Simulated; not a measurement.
Al3Cu: a faulty run and its cure

Intended: Al3Cu, PBE, plane waves and PAW. The input:

```yaml
crystal:
  lattice:
    - [2.7784054294, 0.0, 0.0]
    - [0.0, 2.7784054294, 0.0]
    - [0.0, 0.0, 7.51340341]
  atoms:
    - { symbol: Al, position: [0.0, 0.0, 0.5] }
    - { symbol: Al, position: [0.5, 0.5, 0.22611551] }
    - { symbol: Al, position: [0.5, 0.5, 0.77388449] }
    - { symbol: Cu, position: [0.0, 0.0, 0.0] }
basis:
  ecutwfc: 420
kpoints:
  mp_grid: { grid: [16, 16, 6] }
hamiltonian:
  xc: pbe
scf:
  occupations: { method: fixed }
output:
  forces: true
  stress: true
  eigenvalues: true
```

Command:

```bash
dft run input.yaml --threads 1 --pin off --max-ram 2560MiB --backend cpu --events-out ev --progress --plain --runs-dir out
```

From the log (HF is the Harris–Foulkes energy, dr2 the density residual in eV):

```text
Pseudopotential: Al, paw, valence charge 3, recommended cutoff 420 eV (normal)
Pseudopotential: Cu, paw, valence charge 19, recommended cutoff 420 eV (normal)
Crystal: 4 atoms, lattice volume = 58.000 Å³
Basis set: ecut = 420 eV, 1157 PW (Γ), exchange–correlation on 40×40×108 points (8 copies of the dense FFT grid, shifted against one another)
Bands: 18, of which v1, the nominal top of the filled ones, is band 14 counted from 1 (13 counted from 0)
Symmetry: 16 space group operations
Space group: P4/mmm (ITA 123), of the structure as read, at distance tolerance 3.9e-5 Å
k-points: 180 of 1536
Initial density: superposition of atomic densities, corrected by the library's trained network
SCF iter   1: HF=-8236.675506 eV  Δρ=1.55e-2  dr2=3.81e-1
SCF iter   2: HF=-8237.204824 eV  Δρ=5.86e-2  dr2=6.03e0  recentre
SCF iter   3: HF=-8236.638149 eV  Δρ=2.45e-3  dr2=1.53e-2
SCF iter   4: HF=-8236.636365 eV  Δρ=2.13e-3  dr2=1.81e-3
   ...
SCF iter  98: HF=-8236.636262 eV  Δρ=5.27e-5  dr2=3.24e-6
SCF iter  99: HF=-8236.636262 eV  Δρ=5.61e-5  dr2=3.69e-6
SCF iter 100: HF=-8236.636262 eV  Δρ=5.78e-5  dr2=3.92e-6
Error: did not converge after 100 iterations: dr2 = 3.92e-6 (threshold 1.00e-7), under the density mixer `msr1`, which `scf.mixing.algorithm: auto` chose by the deck's other keys (type `scf.mixing.algorithm: msr1` to keep it); at k-index 176, counted from 0 in this SCF's own list of k-points …
```

**Question.** What is wrong, and how is it cured?

**Answer.** The fault is fixed occupations on a metal. Bands cross the Fermi level, so no fixed count of filled bands holds at every k-point. The cure is a smearing.

Fix:

```diff
 scf:
-  occupations: { method: fixed }
+  occupations: { method: gaussian, width: 0.1 }
```

The mended run converges, with no gap, a pressure of 3.84 GPa.

The mended run took 25 s on 1 thread of Intel(R) Xeon(R) Processor @ 2.50GHz (Skylake/Cascade Lake), with other jobs on the host, peak memory 0.46 GiB.